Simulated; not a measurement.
**Does relaxation matter for the field gradients of WS2 with fluorine replacing S?**

Start: a supercell of WS2 (space group P6_3/mmc) built from a COD entry (the entry's cell lengths or inner coordinates differ somewhat from later room-temperature determinations), with all atoms left at the host's positions.

```cif
data_structure
_symmetry_space_group_name_H-M 'P 1'
_symmetry_Int_Tables_number 1
_cell_length_a 6.3600
_cell_length_b 9.5400
_cell_length_c 12.5000
_cell_angle_alpha 90.000
_cell_angle_beta 90.000
_cell_angle_gamma 120.000
_cell_volume 656.82
loop_
_atom_site_label
_atom_site_type_symbol
_atom_site_fract_x
_atom_site_fract_y
_atom_site_fract_z
_atom_site_occupancy
W1 W 0.16667 0.22222 0.25000 1
W2 W 0.16667 0.55556 0.25000 1
W3 W 0.16667 0.88889 0.25000 1
W4 W 0.66667 0.22222 0.25000 1
W5 W 0.66667 0.55556 0.25000 1
W6 W 0.66667 0.88889 0.25000 1
W7 W 0.33333 0.11111 0.75000 1
W8 W 0.33333 0.44444 0.75000 1
W9 W 0.33333 0.77778 0.75000 1
W10 W 0.83333 0.11111 0.75000 1
W11 W 0.83333 0.44444 0.75000 1
W12 W 0.83333 0.77778 0.75000 1
F13 F 0.16667 0.22222 0.62500 1
S14 S 0.16667 0.55556 0.62500 1
S15 S 0.16667 0.88889 0.62500 1
S16 S 0.66667 0.22222 0.62500 1
S17 S 0.66667 0.55556 0.62500 1
S18 S 0.66667 0.88889 0.62500 1
S19 S 0.33333 0.11111 0.12500 1
S20 S 0.33333 0.44444 0.12500 1
S21 S 0.33333 0.77778 0.12500 1
S22 S 0.83333 0.11111 0.12500 1
S23 S 0.83333 0.44444 0.12500 1
S24 S 0.83333 0.77778 0.12500 1
S25 S 0.16667 0.22222 0.87500 1
S26 S 0.16667 0.55556 0.87500 1
S27 S 0.16667 0.88889 0.87500 1
S28 S 0.66667 0.22222 0.87500 1
S29 S 0.66667 0.55556 0.87500 1
S30 S 0.66667 0.88889 0.87500 1
S31 S 0.33333 0.11111 0.37500 1
S32 S 0.33333 0.44444 0.37500 1
S33 S 0.33333 0.77778 0.37500 1
S34 S 0.83333 0.11111 0.37500 1
S35 S 0.83333 0.44444 0.37500 1
S36 S 0.83333 0.77778 0.37500 1
```

Sites (sets of like atoms) are named by element and the number of their first atom in this list.

All values are calculated (DFT, PBE, plane waves and PAW, scalar-relativistic, 420 eV cutoff, Γ-centred 4×3×2 k-points, Fermi–Dirac smearing 0.01 eV, cell charge +1), not measured.

The largest force at the start is 2.0 eV/Å. Relaxing the ions at fixed cell moves them by 0.292 Å at most (atom 13, F) and 0.053 Å rms.

```csv
site,atom,moved (Å),first shell before,first shell after,V_zz before (10²¹ V/m²),η before
W1,1,0.004,6 S at 2.41 Å,6 S at 2.41 Å,-17.47,0.00
W7,7,0.008,"5 S at 2.41 Å, 1 F at 2.41 Å","1 F at 2.24 Å, 5 S at 2.39–2.42 Å",31.8,0.74
W8,8,0.009,"1 F at 2.41 Å, 5 S at 2.41 Å","1 F at 2.24 Å, 5 S at 2.40–2.41 Å",31.3,0.80
W10,10,0.008,"5 S at 2.41 Å, 1 F at 2.41 Å","1 F at 2.24 Å, 5 S at 2.39–2.42 Å",32.0,0.74
W12,12,0.033,6 S at 2.41 Å,6 S at 2.41–2.43 Å,-18.90,0.06
F,13,0.292,3 W at 2.41 Å,3 W at 2.24 Å,1.61,0.01
S14,14,0.042,3 W at 2.41 Å,3 W at 2.41–2.42 Å,-4.32,0.26
S25,25,0.015,3 W at 2.41 Å,3 W at 2.40–2.41 Å,-2.84,0.02
S26,26,0.022,3 W at 2.41 Å,3 W at 2.40–2.43 Å,-5.49,0.46
S28,28,0.044,3 W at 2.41 Å,3 W at 2.40–2.43 Å,-6.10,0.36
```

(1) What are V_zz and η after the relaxation?

Results:

(1) 

| site | atom | V_zz after | η after | change of V_zz |
| --- | --- | --- | --- | --- |
| W1 | 1 | -17.40 | 0.01 | +0.07 |
| W7 | 7 | 28.3 | 0.78 | -3.54 |
| W8 | 8 | 27.6 | 0.88 | -3.68 |
| W10 | 10 | 28.4 | 0.78 | -3.63 |
| W12 | 12 | -17.89 | 0.11 | +1.01 |
| F | 13 | -3.88 | 0.03 | -5.49 |
| S14 | 14 | -4.38 | 0.35 | -0.06 |
| S25 | 25 | -4.87 | 0.03 | -2.03 |
| S26 | 26 | -5.37 | 0.37 | +0.12 |
| S28 | 28 | -5.76 | 0.37 | +0.34 |

The largest change of V_zz is on F, from 1.61 to -3.88. In per cent, |V_zz| changes by -12 to 0 on W, -5 to +71 on S (all sites that start above 2). V_zz changes sign on F (same axis). The table leaves out 26 of the 36 sites, with |V_zz| up to 19.79; their tensors move by 2.06 at most along any direction. The statements above cover all sites. The electronic state changes along with the positions (a gap opens), so the changes aren't those of geometry alone. The host's own positions weren't relaxed first, so part of the change far from the defect can be the host's relaxation.

The defect repeats with the cell of 36 atoms, so it feels its images: sites between two images don't show the values beside a lone defect, and zeros or small values of η there can come from the images' arrangement. S and W carry a gradient in the pure host already, so the values there aren't the defect's effect alone. The shape of the repeated cell lowers the symmetry of the defect's site from 3m to 1, so η and the spread among like neighbours partly reflect the cell. A uniform background compensates the cell's charge. Without spin–orbit coupling the gradients at and beside W can be off by some per cent, at some sites by far more.
Before: The run isn't spin-polarised, and a state with spin may lie lower. The defect cell has no gap above 0.1 eV on its mesh, so the values can hang on the smearing and the k-mesh. The neighbours have not yet relaxed around the defect (largest force 2.0 eV/Å), and relaxing can change the values around it severalfold.

Of two timed runs behind this (inputs of 36 atoms), the shorter needed 82 s of wall time and the longer 4.2 min, on 4 threads of Arm Neoverse V2. Launch command: `dft run input.yaml --threads 4 --pin off --max-ram 8192MiB --backend cpu --events-out ev --progress --plain --runs-dir out`. The machines were shared, so the times are rough. The program was a development build.
